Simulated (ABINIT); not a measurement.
# CuO (P1) in ABINIT: reference runs

How does CuO come out in PBE? The cell is run as given.

All numbers are computed with ABINIT 10.8.3 (patched build); they aren't measurements. Logs are shortened: lines on timing, memory, paths and dates and some standing lists are left out, and cuts for length are marked. The log counts tension as positive stress, the text compression.

### Step 1. Starting point

The typed cell holds 8 atoms: a = 2.900 Å, b = 5.544 Å, c = 5.643 Å, α = 113.11°, β = 101.64°, γ = 92.01°.

### Step 2. Single point, PBE

run.abi

```
# Pseudopotentials
pp_dirpath "./"
pseudos "Cu.GGA_PBE-JTH.xml, O.GGA_PBE-JTH.xml"

# Structure
structure "poscar:POSCAR"
natom 8
chkprim 0
chksymtnons 0
tolsym 1.0e-6

# Plane-wave basis
ecut 26.0
pawecutdg 48.0
pawxcdev 0
pawovlp 30

# k points
kptopt 1
ngkpt 9 5 5
nshiftk 1
shiftk 0.0 0.0 0.0

# Exchange and correlation
ixc 11

# Bands and occupations
nband 60
occopt 3
tsmear 0.05 eV

# SCF cycle
nstep 100
tolvrs 1.0e-9

# Output
iomode 3
prtwf 0
prtden 0
prteig 0
prtebands 0
enunit 1
```

POSCAR

```
CuO
1.0
    2.3418500000     -1.7113000000      0.0000000000
   -1.4918200000     -1.7113000000     -5.0578700000
    2.3418500000      5.1339000000      0.0000000000
Cu O
4 4
Direct
    0.3213271600      0.9565765600      0.2905417800  Cu
    0.6786728400      0.0434234400      0.7094582200  Cu
    0.3225567000      0.5218645100      0.6836463300  Cu
    0.6774433000      0.4781354900      0.3163536700  Cu
    0.4176716400      0.7073204800      0.0098998500  O
    0.4139283600      0.7926795200      0.6585001500  O
    0.2249395900      0.3481680500      0.0734239800  O
    0.9434604100      0.1518319500      0.2581760200  O
```

Potentials or basis: JTH PAW PBE v2.0.

The run is started by

```
$ mpirun --bind-to none -np 4 abinit run.abi > log 2>&1
```

run.abo:

```text
.Version 10.8.3 of ABINIT
 Symmetries : space group P1 (#  1); Bravais aP (primitive triclinic)
================================================================================
 Values of the parameters that define the memory need of the present run
     intxc =       0    ionmov =       0      iscf =      17    lmnmax =      18
     lnmax =       6     mgfft =      50  mpssoang =       3    mqgrid =    3001
     natom =       8  nloc_mem =       2    nspden =       1   nspinor =       1
    nsppol =       1      nsym =       1    n1xccc =       1    ntypat =       2
    occopt =       3   xclevel =       2
       mpw =        3481          nfft =       67500          nkpt =         113
Pmy_natom=         2
 PAW method is used; the additional fine FFT grid is defined by:
   mgfftf=        72    nfftf =    186624
================================================================================
================================================================================

--------------------------------------------------------------------------------
------------- Echo of variables that govern the present computation ------------
--------------------------------------------------------------------------------
 -outvars: echo values of preprocessed input variables --------
            acell      1.0000000000E+00  1.0000000000E+00  1.0000000000E+00 Bohr
              amu      6.35460000E+01  1.59994000E+01
          chkprim           0
      chksymtnons           0
             ecut      2.60000000E+01 Hartree
           enunit           1
                       outvar_i_n : Printing only first  50 k-points.
              ixc          11
                       outvar_i_n : Printing only first  50 k-points.
         kptrlatt        9    0    0      0    5    0      0    0    5
          kptrlen      4.93300885E+01
            natom           8
            nband          60
            ngfft          27      50      50
          ngfftdg          36      72      72
             nkpt         113
            nstep         100
             nsym           1
           ntypat           2
                       prtocc : prtvol=0, do not print more k-points.
           occopt           3
        pawecutdg      4.80000000E+01 Hartree
          pawovlp      3.0000000000E+01
         pawxcdev           0
           prtden           0
        prtebands           0
           prteig           0
            prtwf           0
            rprim      4.4254551280E+00 -3.2338883193E+00  0.0000000000E+00
                      -2.8191312292E+00 -3.2338883193E+00 -9.5579890804E+00
                       4.4254551280E+00  9.7016649578E+00  0.0000000000E+00
          spgroup           1
           tolsym      1.00000000E-06
           tolvrs      1.00000000E-09
           tsmear      1.83746611E-03 Hartree
            typat      1  1  1  1  2  2  2  2
           useylm           1
                       outvars : Printing only first  50 k-points.
           xangst      5.8652333998E-03 -6.9526419169E-01 -4.8382398855E+00
                       3.1860147666E+00  2.4065641917E+00 -2.1963011447E-01
                       1.5778486525E+00  2.0647138769E+00 -2.6395228492E+00
                       1.6140313475E+00 -3.5341387691E-01 -2.4183471508E+00
                      -5.3886544617E-02 -1.8743741750E+00 -3.5775350362E+00
                       1.3289315446E+00  1.3158058550E+00 -4.0092699638E+00
                       1.7931866605E-01 -6.0380773341E-01 -1.7609887351E+00
                       2.5875463339E+00 -5.4892394659E-01 -7.6794626495E-01
            xcart      1.1083684790E-02 -1.3138589075E+00 -9.1429483151E+00
                       6.0206953420E+00  4.5477472267E+00 -4.1504076536E-01
                       2.9817018214E+00  3.9017437557E+00 -4.9879752881E+00
                       3.0500772054E+00 -6.6785543646E-01 -4.5700137924E+00
                      -1.0183081120E-01 -3.5420538483E+00 -6.7605614242E+00
                       2.5113166594E+00  2.4865127009E+00 -7.5764221965E+00
                       3.3886316810E-01 -1.1410312489E+00 -3.3277864201E+00
                       4.8897539093E+00 -1.0373159230E+00 -1.4512081202E+00
             xred      3.2132716000E-01  9.5657656000E-01  2.9054178000E-01
                       6.7867284000E-01  4.3423440000E-02  7.0945822000E-01
                       3.2255670000E-01  5.2186451000E-01  6.8364633000E-01
                       6.7744330000E-01  4.7813549000E-01  3.1635367000E-01
                       4.1767164000E-01  7.0732048000E-01  9.8998500000E-03
                       4.1392836000E-01  7.9267952000E-01  6.5850015000E-01
                       2.2493959000E-01  3.4816805000E-01  7.3423980000E-02
                       9.4346041000E-01  1.5183195000E-01  2.5817602000E-01
            znucl       29.00000    8.00000

================================================================================

 chkinp: Checking input parameters for consistency.

================================================================================
== DATASET  1 ==================================================================

--- !DatasetInfo
iteration_state: {dtset: 1, }
dimensions: {natom: 8, nkpt: 113, mband: 60, nsppol: 1, nspinor: 1, nspden: 1, mpw: 3481, }
cutoff_energies: {ecut:  26.0, pawecutdg:  48.0, }
[... 150 lines left out ...]
 reduced coordinates (array xred) for    8 atoms
       0.321327160000      0.956576560000      0.290541780000
       0.678672840000      0.043423440000      0.709458220000
       0.322556700000      0.521864510000      0.683646330000
       0.677443300000      0.478135490000      0.316353670000
       0.417671640000      0.707320480000      0.009899850000
       0.413928360000      0.792679520000      0.658500150000
       0.224939590000      0.348168050000      0.073423980000
       0.943460410000      0.151831950000      0.258176020000
 rms dE/dt=  8.4723E-01; max dE/dt=  1.7915E+00; dE/dt below (all hartree)
    1      -0.348189926475      0.669773252321     -0.196740721565
    2      -0.816881092053     -2.800210259266      0.567153394832
    3       0.105368811671      1.791506883358     -0.482628674517
    4      -0.463125429235     -0.280988876753     -0.443508533790
    5      -0.042521382873      0.377423532703     -0.576811486494
    6       0.602201935881      1.014316673580      0.197856504110
    7       0.499597012843     -0.000161270864      0.937193638278
    8       0.463434667546     -0.771071427399     -0.003607837312

 cartesian coordinates (angstrom) at end:
    1      0.00586523339980    -0.69526419169400    -4.83823988552720
    2      3.18601476660020     2.40656419169400    -0.21963011447280
    3      1.57784865249730     2.06471387691400    -2.63952284919370
    4      1.61403134750270    -0.35341387691400    -2.41834715080630
    5     -0.05388654461710    -1.87437417504100    -3.57753503617760
    6      1.32893154461710     1.31580585504100    -4.00926996382240
    7      0.17931866605350    -0.60380773341000    -1.76098873505350
    8      2.58754633394650    -0.54892394659000    -0.76794626494650

 cartesian forces (hartree/bohr) at end:
    1      0.07011315641767    -0.01171743418192     0.05335163801407
    2      0.10639074605348    -0.10700406441523    -0.28815413788514
    3      0.00939690066488     0.04544646714181     0.16927968957869
    4      0.10353199715822    -0.00152596369423    -0.05942650966343
    5      0.03978097304025     0.04129454712606     0.01377488832755
    6     -0.11324497957606     0.03124900295277     0.12894341817896
    7     -0.13762226691588    -0.03383843777529     0.05201618464345
    8     -0.07834652684256     0.03609588284603    -0.06978517119415
 frms,max,avg= 9.7418715E-02 2.8815414E-01   1.017E-05  9.454E-06  1.499E-06 h/b

 cartesian forces (eV/Angstrom) at end:
    1      3.60536346273286    -0.60253469156081     2.74345153179238
    2      5.47083212612888    -5.50237022433276   -14.81748153196058
    3      0.48320806038527     2.33695130151166     8.70471162579006
    4      5.32382934743914    -0.07846820810431    -3.05583399186781
    5      2.04561988133664     2.12345099016044     0.70833323753830
    6     -5.82329098506443     1.60688833949513     6.63053715472317
    7     -7.07682150039245    -1.74004243175442     2.67477975841042
    8     -4.02874039256590     1.85612492458508    -3.58849778442595
 frms,max,avg= 5.0094717E+00 1.4817482E+01   5.229E-04  4.861E-04  7.708E-05 e/A
 length scales=  1.000000000000  1.000000000000  1.000000000000 bohr
              =  0.529177210544  0.529177210544  0.529177210544 angstroms
 Fermi (or HOMO) energy (eV) =   5.60344   Average Vxc (eV)= -11.38980
 Eigenvalues (   eV  ) for nkpt= 113  k points:
 kpt#   1, nband= 60, wtk=  0.00444, kpt=  0.0000  0.0000  0.0000 (reduced coord)
-107.95532 -107.70892 -107.39049 -107.36568  -65.57460  -65.41539  -65.40068  -65.27716
 -65.11837  -65.05913  -65.02395  -64.79620  -64.69715  -64.62864  -64.51157  -64.41011
 -15.29943  -14.55291  -12.96329  -12.52216   -3.36643   -2.29887   -1.96047   -1.18378
  -0.83483   -0.71914   -0.59351   -0.10585    0.70583    0.87550    1.32283    1.63883
   1.71826    2.03148    2.05235    2.15532    2.65701    2.79727    2.82827    3.08784
   3.21221    3.30060    3.48984    3.89804    4.18914    4.81911    5.01370    5.19943
   5.31592    5.60530    5.81307    5.95876    6.23972    9.76273   10.18468   12.39849
  13.82041   15.00942   15.31132   18.42357
 prteigrs : prtvol=0 or 1, do not print more k-points.

--- !EnergyTerms
iteration_state     : {dtset: 1, }
comment             : Components of total free energy in Hartree
kinetic             :  7.44039700792971E+01
hartree             :  2.26443179892872E+02
xc                  : -2.28124099166969E+01
Ewald energy        : -4.76565755682506E+02
psp_core            :  3.05606720611363E+01
local_psp           : -5.64056786301558E+02
PAW spherical_terms : -1.23848219958509E+02
internal            : -8.55875349825964E+02
'-kT*entropy'       : -1.54408338245740E-03
total_energy        : -8.55876893909347E+02
total_energy_eV     : -2.32895967391777E+04
...

--- !EnergyTermsDC
iteration_state     : {dtset: 1, }
comment             : '"Double-counting" decomposition of free energy'
band_energy         : -8.89103621425020E+01
Ewald energy        : -4.76565755682506E+02
psp_core            :  3.05606720611363E+01
xc_dc               : -2.19700059807602E+02
PAW spherical_terms : -1.01259844196161E+02
internal            : -8.55875349767634E+02
'-kT*entropy'       : -1.54408338245740E-03
total_energy_dc     : -8.55876893851017E+02
total_energy_dc_eV  : -2.32895967375905E+04
...

--- !EnergyTermsWithPAWCore
iteration_state     : {dtset: 1, }
comment             : 'Components of total free energy, including PAW core contributions'
Total energy        : -6.92041808186007E+03
Total energy DC     : -6.92041808180174E+03
Total energy (eV)   : -1.88314169409165E+05
Total energy DC (eV): -1.88314169407578E+05
...

 Cartesian components of stress tensor (hartree/bohr^3)
  sigma(1 1)= -1.64652920E-03  sigma(3 2)= -7.40158663E-04
  sigma(2 2)= -1.38093552E-03  sigma(3 1)=  9.16837724E-05
  sigma(3 3)= -2.75985886E-03  sigma(2 1)= -1.07080849E-04

-Cartesian components of stress tensor (GPa)         [Pressure=  5.6756E+01 GPa]
- sigma(1 1)= -4.84425617E+01  sigma(3 2)= -2.17762197E+01
- sigma(2 2)= -4.06285256E+01  sigma(3 1)=  2.69742971E+00
- sigma(3 3)= -8.11978510E+01  sigma(2 1)= -3.15042733E+00

== END DATASET(S) ==============================================================
================================================================================

 -outvars: echo values of variables after computation  --------
            acell      1.0000000000E+00  1.0000000000E+00  1.0000000000E+00 Bohr
           etotal     -8.5587689385E+02
            fcart      7.0113156418E-02 -1.1717434182E-02  5.3351638014E-02
                       1.0639074605E-01 -1.0700406442E-01 -2.8815413789E-01
                       9.3969006649E-03  4.5446467142E-02  1.6927968958E-01
                       1.0353199716E-01 -1.5259636942E-03 -5.9426509663E-02
                       3.9780973040E-02  4.1294547126E-02  1.3774888328E-02
                      -1.1324497958E-01  3.1249002953E-02  1.2894341818E-01
                      -1.3762226692E-01 -3.3838437775E-02  5.2016184643E-02
                      -7.8346526843E-02  3.6095882846E-02 -6.9785171194E-02
            rprim      4.4254551280E+00 -3.2338883193E+00  0.0000000000E+00
                      -2.8191312292E+00 -3.2338883193E+00 -9.5579890804E+00
                       4.4254551280E+00  9.7016649578E+00  0.0000000000E+00
           strten     -1.6465292040E-03 -1.3809355162E-03 -2.7598588600E-03
                      -7.4015866346E-04  9.1683772363E-05 -1.0708084862E-04
           xangst      5.8652333998E-03 -6.9526419169E-01 -4.8382398855E+00
                       3.1860147666E+00  2.4065641917E+00 -2.1963011447E-01
                       1.5778486525E+00  2.0647138769E+00 -2.6395228492E+00
                       1.6140313475E+00 -3.5341387691E-01 -2.4183471508E+00
                      -5.3886544617E-02 -1.8743741750E+00 -3.5775350362E+00
                       1.3289315446E+00  1.3158058550E+00 -4.0092699638E+00
                       1.7931866605E-01 -6.0380773341E-01 -1.7609887351E+00
                       2.5875463339E+00 -5.4892394659E-01 -7.6794626495E-01
             xred      3.2132716000E-01  9.5657656000E-01  2.9054178000E-01
                       6.7867284000E-01  4.3423440000E-02  7.0945822000E-01
                       3.2255670000E-01  5.2186451000E-01  6.8364633000E-01
                       6.7744330000E-01  4.7813549000E-01  3.1635367000E-01
                       4.1767164000E-01  7.0732048000E-01  9.8998500000E-03
                       4.1392836000E-01  7.9267952000E-01  6.5850015000E-01
                       2.2493959000E-01  3.4816805000E-01  7.3423980000E-02
                       9.4346041000E-01  1.5183195000E-01  2.5817602000E-01
 Calculation completed.
```

Run time: 10 min. Hardware: 4 MPI ranks of Arm Neoverse V2, shared host; peak memory 1 GiB.

Results:

```
Free energy            : -23289.5967 eV
Pressure               : 56.8 GPa
Largest force          : 16.726 eV/Å
Band gap on the k mesh : none (metal or under the smearing width)
```

Forces on the atoms (eV/Å):
```
Cu    3.605  -0.603   2.743
Cu    5.471  -5.502 -14.817
Cu    0.483   2.337   8.705
Cu    5.324  -0.078  -3.056
O     2.046   2.123   0.708
O    -5.823   1.607   6.631
O    -7.077  -1.740   2.675
O    -4.029   1.856  -3.588
```

Caveat: the atomic spheres overlap; the pressure on the cell as given is tens of GPa; the run has no spin polarisation; semilocal functionals often make such compounds metallic where correlation or magnetic order opens a gap, which also shifts bond lengths; forces of over 1 eV/Å show positions far from the minimum, so gaps and moduli don't describe the material at rest.

(Part 1 of 2 ends here.)
